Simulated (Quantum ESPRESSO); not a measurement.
SiC (Moissanite 3C), 2 atoms in the cell. Symmetry: F-43m, No. 216, cubic system. Conventional cell: a = 4.358 Å, b = 4.358 Å, c = 4.358 Å, α = 90.00°, β = 90.00°, γ = 90.00°. Si (site symmetry -43m) has 4 C at 1.89 Å as nearest neighbours. C (site symmetry -43m) is surrounded by 4 Si at 1.89 Å. 

- Program: Quantum ESPRESSO 7.5
- Task: single point
- Functional: PBE
- Potentials or basis: SG15 PBE 1.2
- Cutoff: 952 eV
- Density cutoff: 3810 eV
- k mesh: 8 × 8 × 8
- Occupations: fermi-dirac, width 0.05 eV
- Spin: no spin polarisation
- Mixing beta: 0.5
- Most SCF iterations: 120
- SCF threshold: 4e-10 Ry

Potentials or basis: SG15 PBE 1.2.

Run with:

```bash
$ OMP_NUM_THREADS=1 mpirun -n 2 pw.x -nk 2 -in pw.in > pw.out
```

Hardware: 2 MPI ranks on Intel(R) Xeon(R) Platinum 8559C (Emerald Rapids), with other jobs on the host.

Task: How long does it take, and how much memory?

Result: It took 2.5 s on 2 MPI ranks on Intel(R) Xeon(R) Platinum 8559C (Emerald Rapids) (shared host), peak memory 0.1 GiB a rank. Counts: scf iterations 8, k pools 2, bands 9, k points 29, g dense 11017.
